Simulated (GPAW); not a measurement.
# SmS (Fm-3m) in GPAW: single point with r2SCAN

Aim: the single point of SmS with r2SCAN.

All numbers are computed with GPAW 26.7.0; they aren't measurements. Logs are shortened: lines on timing, memory, paths and dates and some standing lists are left out, and cuts for length are marked. The log counts tension as positive stress, the text compression.

## (1) The structure

Symmetry: Fm-3m, No. 225, cubic system. Conventional cell: a = 5.880 Å, b = 5.880 Å, c = 5.880 Å, α = 90.00°, β = 90.00°, γ = 90.00°. Around Sm (site symmetry m-3m) lie 6 S at 2.94 Å. S (site symmetry m-3m) is surrounded by 6 Sm at 2.94 Å.

## (2) Single point, r2SCAN, collinear spin, ferromagnetic start

run.py

```python
from ase.dft.bandgap import bandgap
from ase.io import read, write
from ase.units import GPa
from gpaw import GPAW, PW

atoms = read('SmS.cif')
atoms.set_initial_magnetic_moments([6.0, 0.0])

calc = GPAW(mode=PW(600),
            xc='MGGA_X_R2SCAN+MGGA_C_R2SCAN',
            kpts={'size': (6, 6, 6), 'gamma': True},
            occupations={'name': 'fermi-dirac', 'width': 0.05},
            nbands=24,
            maxiter=120,
            txt='gpaw.txt')
atoms.calc = calc
energy = atoms.get_potential_energy()
forces = atoms.get_forces()
stress = atoms.get_stress()
calc.write('gs.gpw')
write('result.traj', atoms)
print(f'Energy: {energy:.6f} eV')
print('Forces (eV/A):')
print(forces.round(4))
print('Stress (GPa):', (stress / GPa).round(3))
print('Moments:', calc.get_magnetic_moments().round(3))
print('Fermi level:', round(calc.get_fermi_level(), 4), 'eV')
print(f'Gap: {bandgap(calc)[0]:.4f} eV, direct: {bandgap(calc, direct=True)[0]:.4f} eV')
```

SmS.cif

```cif
data_SmS
_cell_length_a 4.15778787
_cell_length_b 4.15778787
_cell_length_c 4.15778787
_cell_angle_alpha 60.00000000
_cell_angle_beta 60.00000000
_cell_angle_gamma 60.00000000
_space_group_name_H-M_alt 'P1'
_space_group_name_Hall 'P 1'
_space_group_IT_number 1
loop_
_space_group_symop_operation_xyz
'x,y,z'
loop_
_atom_site_label
_atom_site_type_symbol
_atom_site_symmetry_multiplicity
_atom_site_Wyckoff_symbol
_atom_site_fract_x
_atom_site_fract_y
_atom_site_fract_z
_atom_site_occupancy
Sm1 Sm 1 a 0.5000000000 0.5000000000 0.5000000000 1
S1 S 1 a 0.0000000000 0.0000000000 0.0000000000 1
```

Potentials or basis: GPAW PAW data sets (gpaw-data 1.2.1), pw.

On the command line:

```
> OMP_NUM_THREADS=1 python run.py
```

gpaw.txt:

```text
__  _  _
 | _ |_)|_||  |
 |__||  | ||/\| - 26.7.0

Input parameters:
  mode=PW(ecut=600.0),
  kpts=MonkhorstPack(size=(6, 6, 6), gamma=True),
  maxiter=120,
  nbands=24,
  occupations=Occupations(name='fermi-dirac', width=0.05),
  xc=XC(name='MGGA_X_R2SCAN+MGGA_C_R2SCAN')

Diagonalizing LCAO Hamiltonian
Converting LCAO to pw mode

                   Sm

       S

Atoms  # Å, Bohr magnetons
|   | symbol |        x |        y |        z |    initial magnetic moments |
|---|--------|----------|----------|----------|-----------------------------|
| 0 |     Sm | 4.157788 | 2.400500 | 1.697410 | ( 0.0000,  0.0000,  6.0000) |
| 1 |      S | 0.000000 | 0.000000 | 0.000000 | ( 0.0000,  0.0000,  0.0000) |

Unit cell  # Å
| periodic |        x |        y |        z |  lengths |    angles |
|----------|----------|----------|----------|----------|-----------|
|      yes | 4.157788 | 0.000000 | 0.000000 | 4.157788 | 60.000000 |
|      yes | 2.078894 | 3.600750 | 0.000000 | 4.157788 | 60.000000 |
|      yes | 2.078894 | 1.200250 | 3.394820 | 4.157788 | 60.000000 |

Number of symmetries: 48
Symmetry operations  # r_c * U_cc + t_c -> r_c
|    | kind |            matrix            |
|----|------|------------------------------|
|  0 |  σ   |  1, 0, 0,  1, 0,-1,  1,-1, 0 |
|  1 |  C2  |  1, 0, 0,  1,-1, 0,  1, 0,-1 |
|  2 |  E   |  1, 0, 0,  0, 1, 0,  0, 0, 1 |
|  3 |  σ   |  1, 0, 0,  0, 0, 1,  0, 1, 0 |
|  4 |  C4  |  1, 0,-1,  1, 0, 0,  1,-1, 0 |
|  5 |  S6  |  1, 0,-1,  1,-1, 0,  1, 0, 0 |
|  6 |  σ   |  1, 0,-1,  0, 1,-1,  0, 0,-1 |
|  7 |  C3  |  1, 0,-1,  0, 0,-1,  0, 1,-1 |
|  8 |  S6  |  1,-1, 0,  1, 0, 0,  1, 0,-1 |
|  9 |  C4  |  1,-1, 0,  1, 0,-1,  1, 0, 0 |
| 10 |  C3  |  1,-1, 0,  0,-1, 1,  0,-1, 0 |
| 11 |  σ   |  1,-1, 0,  0,-1, 0,  0,-1, 1 |
| 12 |  σ   |  0, 1, 0,  1, 0, 0,  0, 0, 1 |
| 13 |  C4  |  0, 1, 0,  0, 1,-1, -1, 1, 0 |
| 14 |  C3  |  0, 1, 0,  0, 0, 1,  1, 0, 0 |
| 15 |  S6  |  0, 1, 0, -1, 1, 0,  0, 1,-1 |
| 16 |  C2  |  0, 1,-1,  1, 0,-1,  0, 0,-1 |
| 17 |  σ   |  0, 1,-1,  0, 1, 0, -1, 1, 0 |
| 18 |  S4  |  0, 1,-1,  0, 0,-1,  1, 0,-1 |
| 19 |  C4  |  0, 1,-1, -1, 1, 0,  0, 1, 0 |
| 20 |  C3  |  0, 0, 1,  1, 0, 0,  0, 1, 0 |
| 21 |  σ   |  0, 0, 1,  0, 1, 0,  1, 0, 0 |
| 22 |  S6  |  0, 0, 1,  0,-1, 1, -1, 0, 1 |
| 23 |  C4  |  0, 0, 1, -1, 0, 1,  0,-1, 1 |
| 24 |  S4  |  0, 0,-1,  1, 0,-1,  0, 1,-1 |
| 25 |  C3  |  0, 0,-1,  0, 1,-1,  1, 0,-1 |
| 26 |  C2  |  0, 0,-1,  0,-1, 0, -1, 0, 0 |
| 27 |  S6  |  0, 0,-1, -1, 0, 0,  0,-1, 0 |
| 28 |  S4  |  0,-1, 1,  1,-1, 0,  0,-1, 0 |
| 29 |  C4  |  0,-1, 1,  0, 0, 1, -1, 0, 1 |
| 30 |  C2  |  0,-1, 1,  0,-1, 0,  1,-1, 0 |
| 31 |  σ   |  0,-1, 1, -1, 0, 1,  0, 0, 1 |
| 32 |  C3  |  0,-1, 0,  1,-1, 0,  0,-1, 1 |
| 33 |  S6  |  0,-1, 0,  0, 0,-1, -1, 0, 0 |
| 34 |  S4  |  0,-1, 0,  0,-1, 1,  1,-1, 0 |
| 35 |  C2  |  0,-1, 0, -1, 0, 0,  0, 0,-1 |
| 36 |  C2  | -1, 1, 0,  0, 1, 0,  0, 1,-1 |
| 37 |  S6  | -1, 1, 0,  0, 1,-1,  0, 1, 0 |
| 38 |  S4  | -1, 1, 0, -1, 0, 1, -1, 0, 0 |
| 39 |  C3  | -1, 1, 0, -1, 0, 0, -1, 0, 1 |
| 40 |  S6  | -1, 0, 1,  0, 0, 1,  0,-1, 1 |
| 41 |  C2  | -1, 0, 1,  0,-1, 1,  0, 0, 1 |
| 42 |  C3  | -1, 0, 1, -1, 1, 0, -1, 0, 0 |
| 43 |  S4  | -1, 0, 1, -1, 0, 0, -1, 1, 0 |
| 44 |  C2  | -1, 0, 0,  0, 0,-1,  0,-1, 0 |
| 45 |  i   | -1, 0, 0,  0,-1, 0,  0, 0,-1 |
| 46 |  σ   | -1, 0, 0, -1, 1, 0, -1, 0, 1 |
| 47 |  C2  | -1, 0, 0, -1, 0, 1, -1, 1, 0 |

BZ-sampling:
  Number of BZ points: 216
  Number of IBZ points: 16

  Monkhorst-Pack size: [6, 6, 6]
  Monkhorst-Pack shift: [0.08333333333333333, 0.08333333333333333, 0.08333333333333333]

K-points  # in reciprocal-cell coordinates
|     |                                coordinates |     weight |
|-----|--------------------------------------------|------------|
|   0 | (  0.00000000,   0.00000000,   0.00000000) | 0.00462963 |
|   1 | (  0.16666667,   0.16666667,   0.00000000) | 0.02777778 |
|   2 | (  0.16666667,   0.16666667,   0.16666667) | 0.03703704 |
|   3 | (  0.33333333,   0.16666667,   0.16666667) | 0.05555556 |
|   4 | (  0.33333333,   0.33333333,  -0.33333333) | 0.05555556 |
|   5 | (  0.33333333,   0.33333333,   0.00000000) | 0.02777778 |
|   6 | (  0.33333333,   0.33333333,   0.16666667) | 0.11111111 |
|   7 | (  0.33333333,   0.33333333,   0.33333333) | 0.03703704 |
|   8 | (  0.50000000,   0.33333333,  -0.33333333) | 0.11111111 |
|   9 | (  0.50000000,   0.33333333,  -0.16666667) | 0.05555556 |
| ... |                                            |            |
|  15 | (  0.50000000,   0.50000000,   0.50000000) | 0.01851852 |

Plane wave coefficients: 1714
Cutoff: 600.0 eV

Spin-components: 2 (collinear spins)
Bands:           24
Projectors:      13
Spin-degeneracy: 1
Datatype:        complex128

Parallelization:
  kpt:    1
  domain: 1
  band:   1

Density:
  Valence electrons: 22.0
  Components: 2
  Grid points: [24 24 24]
  Charge: 0.0  # |e|

Potential:
  Grid points: [24 24 24]

species:
  Sm:
    name:    Samarium
    Z:       62.0
    valence: 16
    core:    46
    charge:  0.0  # [|e|]
    compensation charges:
      type: gauss
      rc: 0.35  # [Å]
      lmax: 2
    cutoffs:
      filter: 1.17  # [Å]
      core: 1.94  # [Å]
    projectors
    | kind |    occ | energy [eV] | rcut [Å] |
    |------|--------|-------------|----------|
    |   5s |  2.000 |     -43.270 |    1.164 |
    |   6s |  2.000 |      -3.583 |    1.164 |
    |   5p |  6.000 |     -23.232 |    1.164 |
    |   6p |  0.000 |      -1.208 |    1.164 |
    |   5d |  0.000 |      -1.682 |    1.164 |
    |   4f |  6.000 |      -2.465 |    1.164 |
    |    d |        |      25.529 |    1.164 |
    |    f |        |      24.746 |    1.164 |

    Using partial waves for Sm as LCAO basis

  S:
    name:    Sulfur
    Z:       16.0
    valence: 6
    core:    10
    charge:  0.0  # [|e|]
    compensation charges:
      type: gauss
      rc: 0.24  # [Å]
      lmax: 2
    cutoffs:
      filter: 1.77  # [Å]
      core: 1.66  # [Å]
    projectors
    | kind |    occ | energy [eV] | rcut [Å] |
    |------|--------|-------------|----------|
    |   3s |  2.000 |     -17.254 |    0.974 |
    |   3p |  4.000 |      -7.008 |    0.979 |
    |    s |        |       9.957 |    0.974 |
    |    p |        |      20.203 |    0.979 |
    |    d |        |       0.000 |    0.900 |

    Using partial waves for S as LCAO basis

Reference energy: -294595.389615  # eV

eigensolver:
  PPCG
  Converge bands: occupied
  niter=2

density mixing:
  MSR1-Mixer
  Pratt-step length: 0.05
  Maximum mixing coefficient: 0.75
  Old densities: 10
  SVD Regularization: 0.005
  Good broyden scale: 1.0
  Trust region scale: 1.0
  Backstep threshold: 4.0
  History deletion threshold: 6.0
  Fourier metric: weight=20.0, sigma=0.015

occupation numbers:
  Fermi-Dirac:
    width: 0.0500  # eV

poisson solver:
  ecut: 4800.0  # eV

xc functional:
  name: MGGA_X_R2SCAN+MGGA_C_R2SCAN with 2 nearest neighbor stencil

convergence criteria:
- Maximum [total energy] change in last 3 cyles: 0.0005 eV / valence electron
- Maximum integral of absolute [dens]ity change: 0.0001 electrons / valence electron
- Maximum integral of absolute [eigenst]ate change: 4e-08 eV^2 / valence electron
maximum number of iterations: 120

SCF iterations
|iter     | |      energy | eigst |  dens |  magmom |
|---------|-|-------------|-------|-------|---------|
|iter:   1| |  -43.136827 | +0.31 |       |  +6.0093|
|iter:   2| |  -34.242244 | -0.78 | -0.56 |  +5.9285|
|iter:   3| |  -34.257058 | -1.77 | -1.19 |  +5.9279|
|iter:   4| |  -34.198147 | -1.82 | -1.23 |  +5.9267|
|iter:   5| |  -34.230173 | -2.78 | -1.31 |  +5.9244|
|iter:   6| |  -34.218585 | -2.71 | -1.40 |  +5.9238|
|iter:   7| |  -34.235303 | -2.68 | -1.74 |  +5.9432|
|iter:   8| |  -34.230974 | -4.04 | -1.80 |  +5.9702|
|iter:   9| |  -34.227236c| -3.57 | -1.95 |  +5.9939|
|iter:  10| |  -34.227479c| -4.70 | -2.40 |  +5.9912|
|iter:  11| |  -34.228169c| -4.64 | -2.56 |  +5.9782|
|iter:  12| |  -34.228534c| -5.02 | -3.00 |  +5.9725|
|iter:  13| |  -34.228614c| -6.09 | -3.67 |  +5.9708|
|iter:  14| |  -34.228674c| -6.52 | -3.92 |  +5.9702|
|iter:  15| |  -34.228702c| -7.17 | -4.46c|  +5.9702|
|iter:  16| |  -34.228721c| -7.69c| -4.61c|  +5.9704|

Converged in 16 steps
Energy contributions relative to reference atoms: (reference = -294595.389615)

Energy contributions:
  Kinetic:           4.952747
  Coulomb:          -3.958519
  Zero:             -0.439711
  External:          0.000000
  Xc:              -34.734179
  Entropy:          -0.098119
  Spinorbit:         0.000000
  ----------------------------
  Free energy:     -34.277780
  Extrapolated:    -34.228721

dipole moment: (-26.577795, -15.344697, -10.850339)  # |e|*Ang

Total magnetic moment: (0.000000, 0.000000, 5.970396)

Local magnetic moments
|        x |        y |         z |
|----------|----------|-----------|
| 0.000000 | 0.000000 |  5.583401 |  # Sm   0
| 0.000000 | 0.000000 | -0.074208 |  # S    1

Fermi level: 8.681
Eigenvalues  # (at kpt = [0.000, 0.000, 0.000])
| band index |      eig [eV] | occ [0-1] |      eig [eV] | occ [0-1] |
|------------|---------------|-----------|---------------|-----------|
|          0 |       -32.703 |     1.000 |       -29.530 |     1.000 |
|        ... |               |           |               |           |
|          2 |       -11.684 |     1.000 |        -9.391 |     1.000 |
|          3 |       -11.684 |     1.000 |        -9.391 |     1.000 |
|          4 |        -5.641 |     1.000 |        -5.635 |     1.000 |
|          5 |         5.582 |     1.000 |         5.739 |     1.000 |
|          6 |         5.582 |     1.000 |         5.739 |     1.000 |
|          7 |         5.582 |     1.000 |         5.739 |     1.000 |
[... 8 lines left out ...]
|         16 |         9.768 |     0.000 |        14.017 |     0.000 |
|         17 |         9.768 |     0.000 |        14.017 |     0.000 |
|        ... |               |           |               |           |
|         23 |        21.879 |     0.000 |        22.722 |     0.000 |

No gap
No difference between direct/indirect transitions

Forces  # eV/Ang
|        x |       y |        z |
|----------|---------|----------|
| -0.00000 | 0.00000 | -0.00000 |  # Sm   0
|  0.00000 | 0.00000 |  0.00000 |  # S    1

Stress tensor  # eV/Ang^3
|         x |         y |         z |
|-----------|-----------|-----------|
|  0.006850 |  0.000000 | -0.000000 |
| -0.000000 |  0.006850 | -0.000000 |
| -0.000000 | -0.000000 |  0.006850 |

# Writing to gs.gpw (mode='')
```

It took 80 s on 1 thread of Intel Xeon 6975P-C (Granite Rapids), shared host; peak memory 0.98 GiB.

Results:

| Item | Value |
| --- | --- |
| Free energy | -34.2778 eV |
| Pressure | -1.1 GPa |
| Band gap on the k mesh | none (metal or under the smearing width) |
| Net moment | 5.97 μB per cell |
| Site moments | Sm +5.58; S -0.07 μB |

Caveat: the cutoff is short for stress and forces, so pressures can be off by a GPa or more; one-centre terms of the f shell are cut off; the magnetic or orbital state may not be the lowest; the PAW data sets were made with another functional, which shifts forces and pressure a little; spin-orbit coupling is left out, which moves the levels of the heavy elements; without U or exact exchange the f levels are misplaced, which can close gaps and shift moments and volumes.
